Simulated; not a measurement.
**CaBr₂: the gap from level to level**

A database entry relaxed whole under r2SCAN at zero pressure (Pnnm, No. 58):

```yaml
crystal:
  lattice:
    - [6.58371, 0.00000, 0.00000]
    - [0.00000, 6.93831, 0.00000]
    - [0.00000, 0.00000, 4.33605]
  atoms:
    - { symbol: Ca, position: [0.00000, 0.00000, 0.00000] }
    - { symbol: Ca, position: [0.50000, 0.50000, 0.50000] }
    - { symbol: Br, position: [0.26314, 0.33793, 0.00000] }
    - { symbol: Br, position: [0.73686, 0.66207, 0.00000] }
    - { symbol: Br, position: [0.76314, 0.16207, 0.50000] }
    - { symbol: Br, position: [0.23686, 0.83793, 0.50000] }
```

Its volume is 33.01 Å³ an atom, +0.8 % against the entry's 32.74, which is old or was flagged in a check.

Single points on this cell with plane-wave PAW DFT (r2SCAN 500 eV, hybrids 420 eV; fermi-dirac occupations of width 0.020 eV; no moments): r2SCAN on a 4×4×6 Γ-centred mesh; HSE06 on a 4×4×6 Γ-centred mesh; PBE0 on a 4×4×6 Γ-centred mesh.

**Question.** What does each level give for gap and charges?

**Answer.** The runs give:

```tsv
level	gap (eV), or kind	pressure (GPa)	Bader charge of Ca (e)	Bader charge of Br (e)
r2SCAN	5.17	0.0	+1.58	-0.79
HSE06	5.92	0.4	+1.59	-0.80
PBE0	6.62	0.3	+1.59	-0.80
```

Under r2SCAN the gap is 5.17 eV, over mesh and band path. HSE06 moves it by +0.75 eV and PBE0 by +1.45 eV; PBE0 keeps its exact exchange at long range, which widens the gap over HSE06's by 0.70 eV on their common mesh.

Caveats: the relaxation kept the start's symmetry; HSE06 is read on its mesh and at the zone's corners, PBE0 on its mesh alone; hybrid pressures are good to a few tenths of a GPa; no spin-orbit coupling, which narrows gaps of heavier elements; pressure is positive in compression.

Time and hardware: 4 timed runs behind this (inputs of 6 atoms) needed 43 s to 7.2 min of wall time each, on 2 threads of Intel Xeon Platinum 8375C (Ice Lake). Launch command: `dft run input.yaml --threads 2 --pin off --max-ram 5632MiB --backend cpu --events-out ev --progress --plain --runs-dir out`. The hosts were shared with other jobs. The program was a development build.
